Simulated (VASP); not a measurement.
SnO2:

```
Sn O
1.0
     2.52460   -1.45760   -0.00040
     2.52460    1.45760   -0.00040
    -1.66533    0.00000    4.64320
Sn O
1 2
Direct
  0.00000 0.00000 0.00000
  0.73597 0.73597 0.21012
  0.26403 0.26403 0.78988
```

The cell isn't the ideal one: Ni -> Sn on all its sites, in the parent's cell.

```yaml
Program: VASP 6.6.1
Task: relaxation of cell and atoms
Functional: PBE
Dispersion: D3(BJ)
Potentials_or_basis: VASP PAW PBE potentials, release 64 (Sn_d, O)
Cutoff: 600 eV
k_mesh: 8 × 8 × 4
Occupations: gaussian, width 0.1 eV
Spin: no spin polarisation
```

At the start: pressure 66.8 GPa; volume 11.39 Å³/atom.

Question: How do energy, volume and symmetry change on relaxing?

Answer: Over 16 steps the energy falls by 584.0 meV/atom and the volume is 12.99 Å³/atom (+14.1 %); space group R-3m (No. 166, to 0.05 Å).

The path:
```tsv
step	energy change (eV)	largest force (eV/Å)	pressure (GPa)	volume (Å³)
1	0.0000	3.9826	66.79	34.17
2	1.7705	2.7473	-28.01	63.05
3	-1.6140	1.0702	-5.99	43.19
4	-1.6449	0.8003	-2.48	42.26
5	-1.6502	0.6261	-0.10	41.72
6	-1.6497	0.6783	-0.77	41.88
7	-1.7147	0.2537	-1.38	41.98
8	-1.7267	0.0104	-1.73	42.03
9	-1.7283	0.2507	1.40	41.14
10	-1.7296	0.1528	0.09	41.49
11	-1.7328	0.1391	0.17	41.24
12	-1.7411	0.0995	0.31	40.48
13	-1.7500	0.0115	0.89	38.96
14	-1.7436	0.2224	-3.27	39.50
15	-1.7513	0.0583	-0.31	39.11
16	-1.7519	0.0323	-0.09	38.98
```

Final structure:
```yaml
crystal:
  lattice:
    - [2.81040, -1.62256, -0.00531]
    - [2.81040, 1.62256, -0.00531]
    - [-1.86212, 0.00000, 4.27766]
  atoms:
    - { symbol: Sn, position: [0.00000, 0.00000, 0.00000] }
    - { symbol: O, position: [0.74355, 0.74355, 0.23121] }
    - { symbol: O, position: [0.25644, 0.25644, 0.76879] }
```

The PBE+D3(BJ) cell relaxation behind this (3 atoms in its input) took 6.8 min of wall time on one MPI rank of Intel Xeon Platinum 8375C (Ice Lake). The command was `mpirun -np 1 vasp_std > vasp.out`. The host was shared with other jobs, which can slow a run.
